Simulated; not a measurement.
Ge:

```
CELL_PARAMETERS angstrom
1.48805 -2.59469 0.00000
1.48805 2.59469 0.00000
0.00000 0.00000 4.72760
ATOMIC_POSITIONS crystal
Ge 0.33345 0.66655 0.25000
Ge 0.66655 0.33345 0.75000
```

This isn't the form of Ge at room conditions, which is diamond.

Program: an electronic-structure code. Alike in all runs: potentials or basis all-electron LAPW, scalar-relativistic; cell as given; k mesh 10 × 10 × 6; basis error allowed 0.001 eV/atom.

Question: Order these runs on this cell by their pressure, lowest first.
A. level r2SCAN; spin off; cutoff (eV) 199; smearing fermi-dirac 0.05 eV
B. level PBEsol; spin off; cutoff (eV) 199; smearing gaussian 0.02 eV
C. level BLYP; spin collinear, ferrimagnetic start; cutoff (eV) 200; smearing fermi-dirac 0.05 eV
D. level LDA; spin off; cutoff (eV) 200; smearing fermi-dirac 0.05 eV

Answer: D (-1.2 GPa), B (0.5 GPa), A (2.1 GPa), C (11.3 GPa).

Not every run made on this cell is shown here.

Run times: 4 timed runs behind this (inputs of 2 atoms) needed 17 s to 1.8 min of wall time each, on one thread of Intel Xeon Platinum 8488C (Sapphire Rapids) or Intel Xeon at 2.7 GHz. The hosts were shared, and the program was a development build.
